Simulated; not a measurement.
# CaHBr (P4/nmm): settings compared

The runs below take CaHBr through relaxation of cell and atoms, with LDA, PBE.

Program: an electronic-structure code. These are calculated values, not measurements. Logs are shortened: lines on timing, memory, paths and dates and some standing lists are left out, and cuts for length are marked.

## (1) The crystal as given

Symmetry: P4/nmm, No. 129, tetragonal system. The conventional cell has a = 3.858 Å, b = 3.858 Å, c = 7.911 Å, α = 90.00°, β = 90.00°, γ = 90.00°. Around Br (site symmetry 4mm) lie 4 Ca at 3.11 Å and 4 H at 3.25 Å. Ca (site symmetry 4mm) is surrounded by 4 H at 2.22 Å. Around H (site symmetry -4m2) lie 4 Ca at 2.22 Å.

## (2) Relaxation of cell and atoms, LDA

input.yaml reads:

```yaml
crystal:
  lattice:
    - [3.858, 0.0, 0.0]
    - [0.0, 3.858, 0.0]
    - [0.0, 0.0, 7.911]
  atoms:
    - { symbol: Br, position: [0.5, 0.0, 0.33] }
    - { symbol: Br, position: [0.0, 0.5, 0.67] }
    - { symbol: Ca, position: [0.5, 0.0, 0.86] }
    - { symbol: Ca, position: [0.0, 0.5, 0.14] }
    - { symbol: H, position: [0.5, 0.5, 0.0] }
    - { symbol: H, position: [0.0, 0.0, 0.0] }
hamiltonian:
  xc: lda
  pseudopotentials: { kind: paw }
kpoints:
  mp_grid: { grid: [7, 7, 4] }
scf:
  occupations: { method: fermi_dirac, width: 0.05 }
output:
  forces: true
  stress: true
  eigenvalues: true
relax:
  f_tol: 0.01
  max_steps: 40
  cell: { stress_tol: 0.05 }
```

Potentials or basis: built-in PAW.

Started as:

```bash
> dft run input.yaml --threads 2 --pin off --max-ram 5632MiB --backend cpu --events-out ev --progress --plain --runs-dir out
```

Standard output:

```text
Warning: RAYON_NUM_THREADS=2 ignored (pool sized by the plan → 2); use --threads N
Engine: dft, x86_64-unknown-linux-gnu
Pseudopotentials: kind: paw
Pseudopotential: Br, paw, valence charge 7, recommended cutoff 420 eV (normal), Br.paw
Pseudopotential: Ca, paw, valence charge 10, recommended cutoff 420 eV (normal), Ca.paw
Pseudopotential: H, paw, valence charge 1, recommended cutoff 420 eV (normal), H.paw
Functional definition: SPW92
  exchange = slater_x
  correlation = pw_c
Crystal: 6 atoms, lattice volume = 117.749 Å³
Basis set: ecut = 420 eV, 2323 PW (Γ)
Bands: 24, of which v1, the nominal top of the filled ones, is band 18 counted from 1 (17 counted from 0)
Symmetry: 16 space group operations
Space group: P4/nmm (ITA 129), of the structure as read, at distance tolerance 4.9e-5 Å
k-points: 30 of 196
Non-local potential: Br, projectors of the file, l = 0: 2, l = 1: 2, l = 2: 2
Non-local potential: Ca, projectors of the file, l = 0: 3, l = 1: 2, l = 2: 2
Non-local potential: H, projectors of the file, l = 0: 2, l = 1: 1
PAW form: soft (Blöchl's): semilocal exchange-correlation on the pseudo side does not see the compensation charge
PAW frozen core: Br, regenerated for the run's functional, and the local potential with it (the file was generated under x = pbe(κ = 0.804, μ = 0.2195149727645171), c = pbe(β = 0.06672455060314922))
PAW frozen core: Ca, regenerated for the run's functional, and the local potential with it (the file was generated under x = pbe(κ = 0.804, μ = 0.2195149727645171), c = pbe(β = 0.06672455060314922))
PAW one-centre angular grid: Br, 110 points (default); XC on 64 Gauss nodes
PAW one-centre angular grid: Ca, 110 points (default); XC on 64 Gauss nodes
PAW one-centre angular grid: H, 110 points (default); XC on 64 Gauss nodes
Initial density: superposition of atomic densities (neutral atoms: chi_scale 0, normalization atom), corrected by the library's trained network
Initial wavefunctions: pseudopotential atomic-orbital guess
Functional: x = slater, c = lda
SCF iter   1: F=—  HF=-8972.371775 eV  |F-HF|=—  |Δ(HF+E_count)|=         —  Δρ=7.63e-3  dr2=4.81e-2  ethr=1.77e-3  ⟨swp⟩=9.5  Hψ=4458  notcnv=0
preconditioner: auto → none  [insulator: Δε(μ)=3.501 eV  Ē_g=9.003 eV  σ=0.050 eV  W_gap=1.00  n_scr=16 (ndim 8)  ℏωp=15.3 eV  f_vac=0.002  D(μ)=0.00/eV (n_scr^D=0)  ε∞_Penn≈3.9]
SCF iter   2: F=—  HF=-8972.358112 eV  |F-HF|=—  |Δ(HF+E_count)|=   1.37e-2  Δρ=2.84e-3  dr2=8.38e-3  ethr=1.34e-4  ⟨swp⟩=2.0  Hψ=1289  notcnv=0  defer=40
SCF iter   3: F=—  HF=-8972.358394 eV  |F-HF|=—  |Δ(HF+E_count)|=   2.82e-4  Δρ=1.44e-3  dr2=9.74e-3  ethr=2.33e-5  ⟨swp⟩=2.3  Hψ=1240  notcnv=0  defer=40
SCF iter   4: F=—  HF=-8972.355915 eV  |F-HF|=—  |Δ(HF+E_count)|=   2.48e-3  Δρ=4.19e-4  dr2=9.00e-5  ethr=2.33e-5  ⟨swp⟩=2.0  Hψ=914  notcnv=0  defer=40
SCF iter   5: F=—  HF=-8972.355908 eV  |F-HF|=—  |Δ(HF+E_count)|=   7.19e-6  Δρ=9.15e-5  dr2=1.01e-5  ethr=2.50e-7  ⟨swp⟩=2.5  Hψ=1187  notcnv=0  defer=48
SCF iter   6: F=—  HF=-8972.355906 eV  |F-HF|=—  |Δ(HF+E_count)|=   2.07e-6  Δρ=1.51e-5  dr2=1.98e-7  ethr=2.81e-8  ⟨swp⟩=2.6  Hψ=1095  notcnv=0  defer=48
SCF iter   7: F=-8972.355906 eV  HF=-8972.355906 eV  |F-HF|=1.66e-9  |Δ(HF+E_count)|=   2.16e-8  Δρ=3.58e-6  dr2=7.34e-9  ethr=2.78e-10  ⟨swp⟩=10.2  Hψ=3488  notcnv=0
SCF 1 converged in 7 iterations: F = -8972.355906 eV  dr2 = 7.34e-9
relax step   1: F+E_penalty+E_count = -8972.35590618 eV  Δ(F+E_penalty+E_count) = +0.000e0 eV  max|allowed force component| = 1.116e0 eV/Å  Δτ_max = 0.0000 Å  P = -2.612 GPa  Ω = 117.749 Å³  (7 SCF iters, dr2 threshold 1.00e-7 eV, accepted)
Crystal: 6 atoms, lattice volume = 114.450 Å³
Basis set: ecut = 420 eV, 2243 PW (Γ)
Initial density: handed on by an earlier stage of this run
Initial wavefunctions: those handed on with the density
iter 1 solved again at ethr=9.55e-4 eV; its pass at ethr=3.10e-3 eV (dr2=3.44e-1 eV) is discarded
SCF iter   1: F=—  HF=-8972.735918 eV  |F-HF|=—  |Δ(HF+E_count)|=         —  Δρ=1.41e-2  dr2=3.45e-1  ethr=9.55e-4  ⟨swp⟩=1.0  Hψ=5421  notcnv=0
preconditioner: auto → none  [insulator: Δε(μ)=3.408 eV  Ē_g=9.450 eV  σ=0.050 eV  W_gap=1.00  n_scr=16 (ndim 8)  ℏωp=15.5 eV  f_vac=0.000  D(μ)=0.00/eV (n_scr^D=0)  ε∞_Penn≈3.7]
SCF iter   2: F=—  HF=-8972.637457 eV  |F-HF|=—  |Δ(HF+E_count)|=   9.85e-2  Δρ=4.70e-3  dr2=6.84e-2  ethr=9.55e-4  ⟨swp⟩=3.0  Hψ=1547  notcnv=0
SCF iter   3: F=—  HF=-8972.620685 eV  |F-HF|=—  |Δ(HF+E_count)|=   1.68e-2  Δρ=2.82e-3  dr2=8.30e-3  ethr=1.90e-4  ⟨swp⟩=2.8  Hψ=1346  notcnv=0  defer=47
SCF iter   4: F=—  HF=-8972.619132 eV  |F-HF|=—  |Δ(HF+E_count)|=   1.55e-3  Δρ=1.18e-3  dr2=8.17e-4  ethr=2.31e-5  ⟨swp⟩=2.0  Hψ=928  notcnv=0  defer=47
SCF iter   5: F=—  HF=-8972.619093 eV  |F-HF|=—  |Δ(HF+E_count)|=   3.95e-5  Δρ=1.94e-4  dr2=2.39e-5  ethr=2.27e-6  ⟨swp⟩=2.3  Hψ=1138  notcnv=0  defer=47
SCF iter   6: F=—  HF=-8972.619095 eV  |F-HF|=—  |Δ(HF+E_count)|=   1.95e-6  Δρ=3.17e-5  dr2=6.88e-7  ethr=6.63e-8  ⟨swp⟩=2.7  Hψ=1202  notcnv=0  defer=47
[... 60 lines left out ...]
SCF 7 converged in 6 iterations: F = -8972.679312 eV  dr2 = 6.96e-9
relax step   7: F+E_penalty+E_count = -8972.67931211 eV  Δ(F+E_penalty+E_count) = -5.609e-4 eV  max|allowed force component| = 2.683e-3 eV/Å  Δτ_max = 0.0126 Å  P = +0.013 GPa  Ω = 106.063 Å³  energy of the carried Pulay correction = +3.562e-3 eV  (6 SCF iters, dr2 threshold 9.16e-9 eV, accepted)
Initial wavefunctions: pseudopotential atomic-orbital guess (no wavefunctions were taken with the density)
iter 1 solved again at ethr=1.29e-6 eV; its pass at ethr=3.10e-3 eV (dr2=4.65e-4 eV) is discarded
SCF iter   1: F=—  HF=-8972.676452 eV  |F-HF|=—  |Δ(HF+E_count)|=         —  Δρ=1.51e-4  dr2=2.67e-6  ethr=1.29e-6  ⟨swp⟩=3.3  Hψ=6189  notcnv=0
preconditioner: auto → none  [insulator: Δε(μ)=3.419 eV  Ē_g=15.439 eV  σ=0.050 eV  W_gap=1.00  n_scr=16 (ndim 8)  ℏωp=20.4 eV  f_vac=0.000  D(μ)=0.00/eV (n_scr^D=0)  ε∞_Penn≈2.7]
SCF iter   2: F=—  HF=-8972.676458 eV  |F-HF|=—  |Δ(HF+E_count)|=   5.65e-6  Δρ=7.46e-5  dr2=6.15e-7  ethr=7.43e-9  ⟨swp⟩=2.2  Hψ=1034  notcnv=0
SCF iter   3: F=—  HF=-8972.676459 eV  |F-HF|=—  |Δ(HF+E_count)|=   1.15e-6  Δρ=7.61e-6  dr2=1.95e-7  ethr=1.71e-9  ⟨swp⟩=2.0  Hψ=945  notcnv=0
SCF iter   4: F=—  HF=-8972.676459 eV  |F-HF|=—  |Δ(HF+E_count)|=   4.89e-8  Δρ=2.47e-6  dr2=3.64e-9  ethr=5.40e-10  ⟨swp⟩=2.0  Hψ=980  notcnv=0
SCF iter   5: F=—  HF=-8972.676459 eV  |F-HF|=—  |Δ(HF+E_count)|=  2.44e-10  Δρ=6.10e-7  dr2=1.53e-10  ethr=1.01e-11  ⟨swp⟩=2.1  Hψ=1065  notcnv=0
SCF iter   6: F=-8972.676459 eV  HF=-8972.676459 eV  |F-HF|=1.82e-12  |Δ(HF+E_count)|=  2.18e-11  Δρ=1.61e-7  dr2=7.81e-12  ethr=1.00e-12  ⟨swp⟩=6.0  Hψ=2959  notcnv=0
SCF 8 converged in 6 iterations: F = -8972.676459 eV  dr2 = 7.81e-12
relax step   8: F+E_penalty+E_count = -8972.67645879 eV  Δ(F+E_penalty+E_count) = +2.853e-3 eV  max|allowed force component| = 2.951e-3 eV/Å  Δτ_max = 0.0000 Å  P = -0.002 GPa  Ω = 106.063 Å³  stress off target by 1.46e-2 GPa  SCF on the basis re-selected at this cell (its energy is not comparable with the rows above)  (6 SCF iters)
basis re-selected at this cell: Δ(F+E_penalty+E_count) = +2.853e-3 eV, ΔP = -0.015 GPa vs the last step (what re-selecting the basis moved, of the pressure what is left beyond the Pulay correction that the steps carried, after the strain that the cell walked since its last selection, with what the two solves' SCF thresholds leave and, on support functions, any second-order correction that the steps lacked; it is no measure of the basis error at this ecutwfc). The dense FFT grid was sized anew with the basis: this SCF ran on 27×27×50 points, the steps before it on 27×27×54, so part of this shift can come from that change (see relax.cell in the input reference). This SCF's stress stands 1.46e-2 GPa from its target on what of the cell is left free (relax.cell.stress_tol is 5.00e-2 GPa) and its largest allowed force component is 2.95e-3 eV/Å (relax.f_tol is 1.00e-2 eV/Å): within both
SCF converged after 6 iterations
Free energy (F): -8972.676459 eV
Harris-Foulkes:  -8972.676459 eV  (|F-HF|=1.82e-12)
Internal energy: -8972.676459 eV  (E = F + TS)
E sigma→0 (E₀):  -8972.676459 eV
Fermi energy:    7.063827 eV
--- Per-component energies (eV) ---
  E_band       = -288.262032
  E_kinetic    = 854.919987
  E_local      = -1856.779398  (includes V_loc(G=0)·N_el)
  E_nonlocal   = 280.396124
  E_hartree    = 584.311636
  E_xc         = -814.731638
  E_vxc        = -578.153181  (∫ρ·V_xc dr)
  E_paw        = -5954.753008  (= ΣΔE_a)
  E_vpaw       = -157.266464  (= ΣTr[D̂ρ^β])
  E_aug_tail   = -0.002352  (compensation charges beyond the density's cutoff)
  E_ewald      = -2067.017164
  E_core_change = 0.979354  (= ΣΔE_core)
  E_smearing   = -0.000000  (= −TS)
  E_closure    = 0.000000  (closes the sum)
  Σ components = -8972.676459   (vs F -8972.676459, Δ=0.00e0)
--- Forces (eV/Å), atoms counted from 1 ---
  atom   1  Br     0.00000000     0.00000000    -0.00208803
  atom   2  Br     0.00000000     0.00000000     0.00208803
  atom   3  Ca     0.00000000     0.00000000    -0.00295088
  atom   4  Ca     0.00000000     0.00000000     0.00295088
  atom   5  H      0.00000000     0.00000000     0.00000000
  atom   6  H      0.00000000     0.00000000    -0.00000000
  max |Σ_I F_I| component: 0.00e0 eV/Å
--- Stress (GPa, compression-positive) ---
        0.004685       0.000000       0.000000
        0.000000       0.004685       0.000000
        0.000000       0.000000      -0.014625
  P = ⅓ Tr σ = -0.0018 GPa (-0.018 kbar)
--- Band table (eV; the first three rows and the last of 30) ---
  k-point 0: bands = ["-33.1832", "-33.1575", "-14.5891", "-14.4372", "-14.4293", "-14.4293", "-14.3696", "-14.3696", "-9.0763", "-8.5307", "0.9426", "3.5501", "3.5981", "3.5981", "3.8740", "4.3025", "4.3025", "4.8681", "8.9766", "9.5165", "10.4381", "10.4381", "11.2276", "11.3570"]
  k-point 1: bands = ["-33.1831", "-33.1575", "-14.5849", "-14.4423", "-14.4291", "-14.4291", "-14.3697", "-14.3697", "-9.0564", "-8.5499", "1.0941", "2.6360", "3.5887", "3.5887", "4.3142", "4.3142", "4.8163", "4.8746", "8.8655", "9.6796", "10.4306", "10.4306", "10.5758", "11.2411"]
  k-point 2: bands = ["-33.1831", "-33.1576", "-14.5803", "-14.4478", "-14.4289", "-14.4289", "-14.3699", "-14.3699", "-9.0348", "-8.5707", "1.3653", "2.0417", "3.5797", "3.5797", "4.3255", "4.3255", "4.8814", "5.3491", "8.7682", "9.6758", "10.4236", "10.4236", "10.4588", "11.2520"]
  k-point 29: bands = ["-33.1528", "-33.1515", "-14.5845", "-14.5791", "-14.4898", "-14.4669", "-14.4588", "-14.4404", "-8.4531", "-8.4263", "1.7987", "1.8611", "2.6106", "2.8629", "3.2128", "3.2839", "4.1722", "4.1981", "10.1127", "10.3143", "10.9549", "10.9717", "11.7526", "11.9860"]
--- Relaxed structure (7 steps of the walk, 7 accepted, 1 SCFs on fresh bases) ---
  F+E_penalty+E_count = -8972.67645879 eV   max|allowed force component| = 2.951e-3 eV/Å   (the final SCF, on the basis selected at the relaxed cell)
  cell:  # Å, volume = 106.0634 Å³
    - [3.7778832393503596, -9.095683689173372e-34, 0.0]
    - [-9.474670509555597e-34, 3.7778832393503596, 0.0]
    - [0.0, 0.0, 7.431363820907785]
  atoms:
    - { symbol: Br, position: [0.5, -1.5356380321784044e-36, 0.33600099165636094] }
    - { symbol: Br, position: [-3.2963404743639325e-35, 0.5, 0.6639990083436391] }
    - { symbol: Ca, position: [0.5, 8.043818263791886e-37, 0.8307042690185215] }
    - { symbol: Ca, position: [1.1448222155234853e-35, 0.5, 0.16929573098147851] }
    - { symbol: H, position: [0.5, 0.5, 1.8273326970640114e-19] }
    - { symbol: H, position: [2.0077045383665953e-35, -2.5106463065774105e-35, 1.827332697064008e-19] }
```

It took 62 s on 2 threads of Intel Xeon at 2.50GHz (Skylake/Cascade Lake), shared host; peak memory 0.42 GiB.

Results:

```
Free energy                            : -8972.6765 eV
Relaxed volume                         : 17.68 Å³/atom
Relaxed cell                           : a = 3.778 Å, b = 3.778 Å, c = 7.431 Å, α = 90.00°, β = 90.00°, γ = 90.00°
Space group after relaxing (to 0.05 Å) : P4/nmm (No. 129)
Energy gained by relaxing              : 53.4 meV/atom
Ionic steps                            : 8
Pressure after relaxing                : 0.0 GPa
Band gap on the k mesh                 : 3.42 eV, direct
```

Forces in eV/Å, atoms in the order of the input:
```
Br   0.000  0.000 -0.002
Br   0.000  0.000  0.002
Ca   0.000  0.000 -0.003
Ca   0.000  0.000  0.003
H    0.000  0.000  0.000
H    0.000  0.000  0.000
```

The path:
```csv
step,energy change (eV),largest force (eV/Å),volume (Å³)
1,0.0000,1.1156,117.75
2,-0.2632,0.2483,114.45
3,-0.3121,0.1280,106.36
4,-0.3212,0.0335,107.38
5,-0.3223,0.0149,106.86
6,-0.3228,0.0052,106.59
7,-0.3234,0.0027,106.06
8,-0.3206,0.0030,106.06
```

Final structure:
```xyz
6
Lattice="3.7779 0.0000 0.0000 0.0000 3.7779 0.0000 0.0000 0.0000 7.4314" Properties=species:S:1:pos:R:3 pbc="T T T"
Br    1.8889    0.0000    2.4969
Br    0.0000    1.8889    4.9344
Ca    1.8889    0.0000    6.1733
Ca    0.0000    1.8889    1.2581
H     1.8889    1.8889    0.0000
H     0.0000    0.0000    0.0000
```

Levels at points of the mesh, in eV from the valence-band top:
| k point | band 15 | band 16 | band 17 | band 18 | band 19 | band 20 | band 21 | band 22 |
| --- | --- | --- | --- | --- | --- | --- | --- | --- |
| (0.00, 0.00, 0.00) | -1.48 | -1.05 | -1.05 | -0.48 | 3.63 | 4.17 | 5.09 | 5.09 |
| (0.00, 0.00, -0.50) | -1.02 | -1.02 | -0.47 | 0.00 | 3.42 | 4.33 | 5.07 | 5.07 |

Caveat: odd divisions of the mesh miss points on the zone boundary, where band edges often lie, so the gap on the mesh can be too wide; the plane-wave basis is chosen anew once the cell has moved, so the energies of steps on either side of that aren't comparable; the PAW data sets come from PBE, with cores solved anew for the run's functional, which leaves a small shift of forces and pressure. LDA usually gives volumes a few per cent too small.

(Part 1 of 2 ends here.)
